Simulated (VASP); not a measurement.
# HfB (P1) in VASP: a series of runs

The runs below take HfB through relaxation of cell and atoms, with r2SCAN, revTPSS.

Program: VASP 6.6.1. These are calculated values, not measurements. Logs are shortened: lines on timing, memory, paths and dates and some standing lists are left out, and cuts for length are marked.

## Step 1: The cell of the first run

The typed cell holds 4 atoms: a = 3.037 Å, b = 3.241 Å, c = 5.021 Å, α = 88.86°, β = 83.97°, γ = 98.72°.

## Step 2: Relaxation of cell and atoms, r2SCAN (cell sheared at random, sigma 0.06, atoms nudged by 0.01 Å)

File INCAR:

```
SYSTEM = HfB
PREC = Accurate
ENCUT = 600
EDIFF = 1E-6
ISMEAR = 0
SIGMA = 0.05
LREAL = .FALSE.
LASPH = .TRUE.
NELM = 80
ALGO = Normal
ISIF = 3
LWAVE = .FALSE.
LCHARG = .FALSE.
METAGGA = R2SCAN
LMIXTAU = .TRUE.
IBRION = 2
NSW = 40
EDIFFG = -0.02
```

File KPOINTS:

```
regular mesh
0
G
  7 6 5
  0 0 0
```

File POSCAR:

```
HfB
1.0
    0.1738866500     -2.3069041600     -1.9678743700
    0.0400452700      2.4546596500     -2.1156298600
    5.0149319600     -0.1338413900     -0.2139319200
Hf B
2 2
Direct
    0.4994654700      0.5020282100      0.9976767400
    0.0043105800      0.9961713500      0.5003614200
    0.4955314000      0.5016257400      0.5023641800
    0.0006925600      0.0001746900      0.9995976500
```

Potentials or basis: VASP PAW PBE potentials, release 64 (Hf_pv, B).

Launch:

```sh
$ cat potpaw_PBE.64/Hf_pv/POTCAR potpaw_PBE.64/B/POTCAR > POTCAR
$ mpirun -np 1 vasp_std > vasp.out
```

OUTCAR:

```text
SYSTEM = HfB
   PREC = Accurate
   ENCUT = 600
   EDIFF = 1E-6
   ISMEAR = 0
   LREAL = .FALSE.
   LASPH = .TRUE.
   NELM = 80
   ISIF = 3
   METAGGA = R2SCAN
   IBRION = 2
   NSW = 40
   EDIFFG = -0.02

 ion  position               nearest neighbor table
   1  0.499  0.502  0.998-   4 2.05   4 2.05   4 2.37   4 2.39   3 2.49   3 2.53   2 3.07   2 3.10
                             2 3.36   2 3.37   2 3.38   2 3.39   2 3.52   2 3.58
   2  0.004  0.996  0.500-   3 2.04   3 2.05   3 2.35   3 2.42   4 2.51   4 2.52   1 3.07   1 3.10
                             1 3.36   1 3.37   1 3.38   1 3.39   1 3.52   1 3.58
   3  0.496  0.502  0.502-   2 2.04   2 2.05   2 2.35   2 2.42   1 2.49   1 2.53
   4  0.001  0.000  1.000-   1 2.05   1 2.05   1 2.37   1 2.39   2 2.51   2 2.52

  LATTYP: Found a triclinic cell.
 ALAT       =     4.0917728856
 B/A-ratio  =     0.7422694966
 C/A-ratio  =     1.4737891436
 COS(alpha) =     0.0059715743
 COS(beta)  =     0.4432453488
 COS(gamma) =     0.6221806283

  Lattice vectors:

 A1 = (  -0.2139319200,  -0.1477554900,   4.0835042300)
 A2 = (  -0.1738866500,   2.3069041600,   1.9678743700)
 A3 = (  -5.0549772300,  -2.3208182600,   2.3295617800)

Analysis of symmetry for initial positions (statically):
=====================================================================
 Subroutine PRICEL returns:
 Original cell was already a primitive cell.

 Routine SETGRP: Setting up the symmetry group for a
 triclinic supercell.

 Subroutine GETGRP returns: Found  1 space group operations
 (whereof  1 operations were pure point group operations)
 out of a pool of  2 trial point group operations.

The static configuration has the point symmetry C_1 .

Analysis of symmetry for dynamics (positions and initial velocities):
=====================================================================
 Subroutine PRICEL returns:
 Original cell was already a primitive cell.

 Routine SETGRP: Setting up the symmetry group for a
 triclinic supercell.

 Subroutine GETGRP returns: Found  1 space group operations
 (whereof  1 operations were pure point group operations)
 out of a pool of  2 trial point group operations.

The dynamic configuration has the point symmetry C_1 .

 Subroutine INISYM returns: Found  1 space group operations
 (whereof  1 operations are pure point group operations),
 and found     1 'primitive' translations

----------------------------------------------------------------------------------------

                                     Primitive cell

  volume of cell :      48.5503

  direct lattice vectors                    reciprocal lattice vectors
     0.173886650 -2.306904160 -1.967874370    -0.016648476 -0.218354319 -0.253660736
     0.040045270  2.454659650 -2.115629860    -0.004740183  0.202502382 -0.237808799
     5.014931960 -0.133841390 -0.213931920     0.200019617  0.005954146  0.010694329

  length of vectors
     3.037198200  3.240809671  5.021277024     0.335111249  0.312382312  0.200393782

  position of ions in fractional coordinates (direct lattice)
     0.499465470  0.502028210  0.997676740
     0.004310580  0.996171350  0.500361420
     0.495531400  0.501625740  0.502364180
     0.000692560  0.000174690  0.999597650

  ion indices of the primitive-cell ions
   primitive index   ion index
                 1           1
                 2           2
                 3           3
                 4           4

----------------------------------------------------------------------------------------

 KPOINTS: regular mesh

Automatic generation of k-mesh.
 Grid dimensions read from file:
 generate k-points for:    7    6    5

 Generating k-lattice:

  Cartesian coordinates                     Fractional coordinates (reciprocal lattice)
    -0.002378354 -0.031193474 -0.036237248     0.142857143  0.000000000  0.000000000
    -0.000790030  0.033750397 -0.039634800    -0.000000000  0.166666667  0.000000000
     0.040003923  0.001190829  0.002138866    -0.000000000  0.000000000  0.200000000

  Length of vectors
     0.047873036  0.052063719  0.040078756

  Shift w.r.t. Gamma in fractional coordinates (k-lattice)
     0.000000000  0.000000000  0.000000000

 Subroutine IBZKPT returns following result:
 ===========================================

 Found    106 irreducible k-points:

 Following reciprocal coordinates:
            Coordinates               Weight
  0.000000  0.000000  0.000000      1.000000
  0.142857 -0.000000  0.000000      2.000000
  0.285714 -0.000000  0.000000      2.000000
  0.428571 -0.000000  0.000000      2.000000
  0.000000  0.166667  0.000000      2.000000
  0.142857  0.166667  0.000000      2.000000
[... 16 lines left out ...]
  0.000000 -0.000000  0.200000      2.000000
  0.142857 -0.000000  0.200000      2.000000
 [... further k-points ...]
   k-points           NKPTS =    106   k-points in BZ     NKDIM =    106   number of bands    NBANDS=     17
   number of dos      NEDOS =    301   number of ions     NIONS =      4
   total plane-waves  NPLWV =  26880
   dimension x,y,z NGX =    24 NGY =   28 NGZ =   40
   dimension x,y,z NGXF=    48 NGYF=   56 NGZF=   80
   ions per type =               2   2
   NGX,Y,Z   is equivalent  to a cutoff of  13.14, 14.36, 13.24 a.u.
   NGXF,Y,Z  is equivalent  to a cutoff of  26.27, 28.73, 26.49 a.u.
 SYSTEM =  HfB
   PREC   = accura    normal or accurate (medium, high low for compatibility)
   ISTART =      0    job   : 0-new  1-cont  2-samecut
   ICHARG =      2    charge: 1-file 2-atom 10-const
   ISPIN  =      1    spin polarized calculation?
   LNONCOLLINEAR =      F non collinear calculations
   LSORBIT =      F    spin-orbit coupling
   LASPH  =      T    aspherical Exc in radial PAW
   ENCUT  =  600.0 eV  44.10 Ry    6.64 a.u.   6.07  6.47 10.03*2*pi/ulx,y,z
   NELM   =     80;   NELMIN=  2; NELMDL= -5     # of ELM steps
   EDIFF  = 0.1E-05   stopping-criterion for ELM
   LREAL  =      F    real-space projection
   EDIFFG = -.2E-01   stopping-criterion for IOM
   NSW    =     40    number of steps for IOM
   IBRION =      2    ionic relax: 0-MD 1-quasi-New 2-CG
   NFREE  =      1    steps in history (QN), initial steepest desc. (CG)
   ISIF   =      3    stress and relaxation
   ISYM   =      2    0-nonsym 1-usesym 2-fastsym
   POTIM  = 0.5000    time-step for ionic-motion
   TEBEG  =    0.0;   TEEND  =   0.0 temperature during run
   PSTRESS=    0.0 pullay stress
   NELECT =      26.0000    total number of electrons
   NUPDOWN=      -1.0000    fix difference up-down
   EMIN   =  10.00;   EMAX   =-10.00  energy-range for DOS
   EFERMI =   0.00;   METHOD = LEGACY
   ISMEAR =     0;   SIGMA  =   0.05  broadening in eV -4-tet -1-fermi 0-gaus
   EFERMI_NEDOS =   21; number of points for ismear=-14 and -15
   IALGO  =     38    algorithm
   IMIX   =      4    mixing-type and parameters
     AMIX     =   0.40;   BMIX     =  1.00
     AMIX_MAG =   1.60;   BMIX_MAG =  1.00
  volume/ion in A,a.u.               =      12.14        81.91
  Fermi-wavevector in a.u.,A,eV,Ry     =   1.329439  2.512276 24.047064  1.767409
  Thomas-Fermi vector in A             =   2.458602
   LORBIT       =      0    0 simple, 1 ext, 2 COOP (PROOUT), +10 PAW based schemes
   METAGGA = R2SCAN    functional components
   LHFCALC =     F    Hartree Fock is set to
   AEXX    =    0.0000 exact exchange contribution
   IVDW    =     0    specifies the selected vdW correction
   LEPSILON=     F    determine dielectric tensor
   LRPA    =     F    only Hartree local field effects (RPA)
 conjugate gradient relaxation of ions
 non-spin polarized calculation
 Gauss-broadening in eV      SIGMA  =   0.05
  energy-cutoff  :      600.00
  volume of cell :       48.55
 maximum number of plane-waves:      1639
   NGX = 13   NGY = 13   NGZ = 21

--------------------------------------- Ionic step        1  -------------------------------------------

 number of electron      25.9999998 magnetization

 Free energy of the ion-electron system (eV)
  ---------------------------------------------------
  ext. energy  EPLUGINS =         0.00000000
  ---------------------------------------------------
  free energy    TOTEN  =      -104.15980252 eV

  energy without entropy =     -104.15658754  energy(sigma->0) =     -104.15819503

------------------------ aborting loop because EDIFF is reached ----------------------------------------

  FORCE on cell =-STRESS in cart. coord.  units (eV):
  Direction    XX          YY          ZZ          XY          YZ          ZX
  --------------------------------------------------------------------------------------
  -------------------------------------------------------------------------------------
  Total        0.8668255      7.4545333     29.9236644      0.8904005      1.4810621      1.3721786
  in kB       28.6055402    246.0021559    987.4911864     29.3835220     48.8755562     45.2823644
  external PRESSURE =     420.6996275 kB  Pullay stress =       0.0000000 kB
[... 95 lines left out ...]
  FREE ENERGIE OF THE ION-ELECTRON SYSTEM (eV)
  ---------------------------------------------------
  free  energy   TOTEN  =      -106.5848378376 eV

  energy  without entropy=     -106.5814062710  energy(sigma->0) =     -106.58312205

[... ionic steps 4 to 12 ...]

--------------------------------------- Ionic step       13  -------------------------------------------

 number of electron      26.0000003 magnetization

------------------------ aborting loop because EDIFF is reached ----------------------------------------

  FORCE on cell =-STRESS in cart. coord.  units (eV):
  Direction    XX          YY          ZZ          XY          YZ          ZX
  --------------------------------------------------------------------------------------
  -------------------------------------------------------------------------------------
  Total        0.0274671      0.0716894      0.1341177     -0.0225076     -0.0124283      0.0132780
  in kB        0.7856606      2.0505836      3.8362684     -0.6438022     -0.3554971      0.3798016
  external PRESSURE =       2.2241708 kB  Pullay stress =       0.0000000 kB
[... 61 lines left out ...]
  energy  without entropy=     -106.9179968455  energy(sigma->0) =     -106.91864010

--------------------------------------- Ionic step       15  -------------------------------------------

 number of electron      26.0000003 magnetization

 Free energy of the ion-electron system (eV)
  ---------------------------------------------------
  ext. energy  EPLUGINS =         0.00000000
  ---------------------------------------------------
  free energy    TOTEN  =      -106.91937185 eV

  energy without entropy =     -106.91809136  energy(sigma->0) =     -106.91873161

 E-fermi :   4.2391     XC(G=0): -12.5443

 val. band max:        4.2380594006   @ k =   0.1429   0.0000   0.4000
 cond. band min:       4.2905226017   @ k =  -0.2857  -0.0000   0.2000
 fundamental gap:      0.0524632011
 Fermi energy:         4.2390822399

 k-point     1 :       0.0000    0.0000    0.0000
  band No.  band energies     occupation
      1     -26.2910      2.00000
      2     -26.0233      2.00000
      3     -26.0198      2.00000
      4     -25.8668      2.00000
      5     -25.8531      2.00000
      6     -25.8529      2.00000
[... 9 lines left out ...]
     16       7.9949      0.00000
     17       8.0447      0.00000
[... 443 lines left out ...]
      1     -26.2444      2.00000
      2     -26.0324      2.00000
      3     -25.9942      2.00000
      4     -25.9761      2.00000
      5     -25.8710      2.00000
      6     -25.8700      2.00000
[... 9 lines left out ...]
     16       7.2352      0.00000
     17       7.5936      0.00000

 [... further k-points ...]

------------------------ aborting loop because EDIFF is reached ----------------------------------------

  FORCE on cell =-STRESS in cart. coord.  units (eV):
  Direction    XX          YY          ZZ          XY          YZ          ZX
  --------------------------------------------------------------------------------------
  -------------------------------------------------------------------------------------
  Total       -0.0060040     -0.0182171     -0.0344189     -0.0011621      0.0038062     -0.0027071
  in kB       -0.1714704     -0.5202671     -0.9829793     -0.0331896      0.1087024     -0.0773118
  external PRESSURE =      -0.5582389 kB  Pullay stress =       0.0000000 kB
[... 19 lines left out ...]
  FREE ENERGIE OF THE ION-ELECTRON SYSTEM (eV)
  ---------------------------------------------------
  free  energy   TOTEN  =      -106.9193718503 eV

  energy  without entropy=     -106.9180913605  energy(sigma->0) =     -106.91873161

 reached required accuracy - stopping structural energy minimisation
```

Wall time 43 min (1 thread of Intel Xeon Platinum 8259CL at 2.50GHz (Skylake/Cascade Lake), shared host); peak memory 0.26 GiB.

What came out:

| Item | Value |
| --- | --- |
| Free energy | -106.9194 eV |
| Relaxed volume | 14.02 Å³/atom |
| Relaxed cell | a = 3.404 Å, b = 3.426 Å, c = 4.811 Å, α = 90.00°, β = 90.00°, γ = 89.99° |
| Space group after relaxing (to 0.05 Å) | Fm-3m (No. 225) |
| Energy gained by relaxing | 689.9 meV/atom |
| Ionic steps | 15 |
| Pressure after relaxing | -0.1 GPa |
| Largest force after relaxing | 0.003 eV/Å |
| Band gap on the k mesh | none (metal or under the smearing width) |

Forces on the atoms (eV/Å):
```
Hf   0.002 -0.002  0.002
Hf  -0.002  0.002 -0.002
B   -0.002 -0.001 -0.001
B    0.002  0.000  0.002
```

Step by step:
| step | energy change (eV) | largest force (eV/Å) | pressure (GPa) | volume (Å³) |
| --- | --- | --- | --- | --- |
| 1 | 0.0000 | 0.3249 | 42.07 | 48.55 |
| 2 | -0.7886 | 0.0882 | -26.73 | 72.73 |
| 3 | -2.4250 | 0.1447 | -9.84 | 59.96 |
| 4 | -2.4352 | 0.1502 | -8.19 | 59.33 |
| 5 | -2.4362 | 0.1525 | -7.57 | 59.11 |
| 6 | -2.6803 | 0.1370 | 3.60 | 55.05 |
| 7 | -2.6940 | 0.1442 | 1.14 | 55.75 |
| 8 | -2.7474 | 0.0313 | 0.61 | 55.90 |
| 9 | -2.7553 | 0.0540 | 0.44 | 55.95 |
| 10 | -2.7556 | 0.0648 | 0.41 | 55.96 |
| 11 | -2.7588 | 0.0096 | -0.50 | 56.24 |
| 12 | -2.7592 | 0.0203 | -0.28 | 56.17 |
| 13 | -2.7595 | 0.0056 | 0.22 | 56.01 |
| 14 | -2.7595 | 0.0055 | 0.14 | 56.04 |
| 15 | -2.7596 | 0.0035 | -0.06 | 56.10 |

Final structure:
```
Hf B
1.0
    -0.01104   -2.41131   -2.40277
    -0.00808    2.41782   -2.42686
     4.81067   -0.00310   -0.01900
Hf B
2 2
Direct
  0.50002 0.50008 0.99999
  0.99998 0.99991 0.50001
  0.49993 0.49993 0.50003
  0.00007 0.00008 0.99997
```

Levels at points of the mesh, in eV from the Fermi level:
```csv
k point,band 11,band 12,band 13,band 14,band 15,band 16
"(0.00, 0.00, 0.00)",1.94,2.04,2.26,2.35,2.38,3.76
"(0.00, 0.50, 0.00)",-1.14,-1.14,-0.74,-0.74,4.54,4.54
```

Caveat: the volume moved by over 15 % at a fixed basis, so the end points are rough; the PAW data sets were made with another functional, which shifts forces and pressure a little.

## Step 3: Relaxation of cell and atoms, revTPSS (cell sheared at random, sigma 0.06, atoms nudged by 0.01 Å)

File INCAR:

```
  PREC = Accurate
  ENCUT = 600
  EDIFF = 1E-6
  ISMEAR = 0
  SIGMA = 0.05
  LREAL = False
  LASPH = True
  NELM = 100
  ALGO = Normal
  ISIF = 3
  LWAVE = False
  LCHARG = False
  METAGGA = RTPSS
  LMIXTAU = True
  IBRION = 2
  NSW = 40
  EDIFFG = -0.02
```

File KPOINTS:

```
regular mesh
0
Gamma
  7 6 5
```

POSCAR is that of step 2.

Potentials or basis: VASP PAW PBE potentials, release 64 (Hf_pv, B).

Launch:

```sh
$ cat potpaw_PBE.64/Hf_pv/POTCAR potpaw_PBE.64/B/POTCAR > POTCAR
$ mpirun -np 1 vasp_std > vasp.out
```

Wall time 47 min (1 thread of Intel Xeon Platinum 8259CL at 2.50GHz (Skylake/Cascade Lake), shared host); peak memory 0.26 GiB.

The run converged. Its results:

```yaml
Free_energy: 36.2416 eV
Relaxed_volume: 13.80 Å³/atom
Relaxed_cell: a = 3.389 Å, b = 3.404 Å, c = 4.783 Å, α = 89.89°, β = 90.01°, γ = 90.01°
Space_group_after_relaxing_to_0.05_Å: Fm-3m (No. 225)
Energy_gained_by_relaxing: 656.2 meV/atom
Ionic_steps: 15
Pressure_after_relaxing: 0.0 GPa
Largest_force_after_relaxing: 0.009 eV/Å
Band_gap_on_the_k_mesh: none (metal or under the smearing width)
```

Forces on the atoms (eV/Å):
```
Hf   0.008 -0.004  0.001
Hf  -0.005  0.007 -0.002
B   -0.006 -0.004 -0.001
B    0.003  0.001  0.002
```

Stress tensor (GPa, compression positive):
```
 0.02 -0.08  0.06
-0.08  0.01  0.02
 0.06  0.02  0.04
```

The path:
```csv
step,energy change (eV),largest force (eV/Å),pressure (GPa),volume (Å³)
1,0.0000,0.3062,37.69,48.55
2,-0.9330,0.1115,-24.63,69.57
3,-2.3306,0.1711,-9.87,58.89
4,-2.3401,0.1789,-8.32,58.32
5,-2.3408,0.1816,-7.75,58.12
6,-2.5237,0.1258,4.73,53.90
7,-2.5484,0.1482,1.04,54.91
8,-2.6055,0.0293,0.99,54.91
9,-2.6189,0.0965,1.11,54.87
10,-2.6191,0.1088,1.14,54.87
11,-2.6216,0.0176,-1.39,55.63
12,-2.6242,0.0441,-0.36,55.31
13,-2.6246,0.0076,0.22,55.13
14,-2.6246,0.0116,0.12,55.16
15,-2.6248,0.0089,0.03,55.19
```

Final structure:
```
Hf B
1.0
    -0.01209   -2.40163   -2.39175
    -0.00549    2.40273   -2.41189
     4.78286    0.00040   -0.02342
Hf B
2 2
Direct
  0.50000 0.50013 0.99993
  0.00002 0.99983 0.50003
  0.49990 0.49994 0.50007
  0.00008 0.00011 0.99996
```

Levels at points of the mesh, in eV from the Fermi level:
```csv
k point,band 11,band 12,band 13,band 14,band 15,band 16
"(0.00, 0.00, 0.00)",2.01,2.03,2.07,2.09,2.13,3.72
"(0.00, 0.50, 0.00)",-1.10,-1.10,-0.65,-0.65,4.26,4.26
```

Caveat: the PAW data sets were made with another functional, which shifts forces and pressure a little. Zero-point motion and thermal expansion aren't in these numbers.
